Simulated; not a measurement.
Cu3Ge:

```
Ge Cu
1.0
     2.72837    0.00000    0.00000
    -1.36419    2.36284    0.00000
     0.00000    0.00000    8.26948
Ge Cu
1 3
Direct
  0.00000 0.00000 0.00000
  0.66667 0.33333 0.25769
  0.66667 0.33333 0.74231
  0.00000 0.00000 0.50000
```

The cell comes from a database or a generator and needn't be the stable form of this composition.

Base run:

```yaml
Program: an electronic-structure code
Functional: PBEsol
Potentials_or_basis: all-electron LAPW, scalar-relativistic
Cutoff: 274 eV (chosen from the basis error)
Basis_error_allowed: 0.002 eV/atom
k_mesh: 11 × 11 × 4
Occupations: fermi-dirac, width 0.05 eV
Spin: no spin polarisation
```

Its results: pressure -5.6 GPa; largest force 0.036 eV/Å.

Q: After a change of settings the same cell gave: pressure -10.1 GPa; largest force 0.118 eV/Å. Which change was it?
A. functional from PBEsol to LDA
B. functional from PBEsol to r2SCAN
C. basis error allowed from 0.002 eV/atom to 0.001 eV/atom

A: A.

LDA binds more tightly than PBEsol, so the same cell stands under less pressure.

Cost: 4 timed runs behind this (inputs of 4 atoms) needed 43 s to 1.8 min of wall time each, on 2 threads of Arm Neoverse V2 or Intel Xeon at 2.5 GHz (Skylake/Cascade Lake). The hosts were shared, so the times are rough. The program was a development build.
